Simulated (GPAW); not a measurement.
Ta2Se:

```xyz
6
Lattice="3.3750 0.0000 0.0000 0.0000 3.3750 0.0000 0.0000 0.0000 9.8320" Properties=species:S:1:pos:R:3 pbc="T T T"
Ta    0.0000    1.6875    9.0690
Ta    1.6875    0.0000    0.7630
Ta    0.0000    1.6875    2.4059
Ta    1.6875    0.0000    7.4261
Se    0.0000    1.6875    6.2286
Se    1.6875    0.0000    3.6034
```

Base run:

| Item | Value |
| --- | --- |
| Program | GPAW 26.7.0 |
| Functional | PBEsol |
| Potentials or basis | PAW data sets generated in the run's folder for this functional |
| Cutoff | 450 eV |
| Basis | pw |
| k mesh | 6 × 6 × 3 |
| Occupations | fermi-dirac, width 0.05 eV |
| Spin | no spin polarisation |

Its results: band gap on the k mesh none (metal or under the smearing width); pressure -2.8 GPa; largest force 0.193 eV/Å.

**Question.** The run is repeated on the same cell with these changes: functional from PBEsol to LDA; potentials or basis from PAW data sets generated in the run's folder for this functional to the program's PAW data sets (release 1.2.1) made for this functional. What comes out?

**Answer.** Band gap on the k mesh none (metal or under the smearing width); pressure -6.9 GPa; largest force 0.338 eV/Å.

Caveats: the cutoff is short for stress and forces, so pressures can be off by a GPa or more.

Wall times with 6 atoms in the input: LDA single point, 53 s; PBEsol single point, 58 s. They ran on one thread of Arm Neoverse V2. This isn't a like-for-like benchmark. The hosts were shared, so the times are rough.
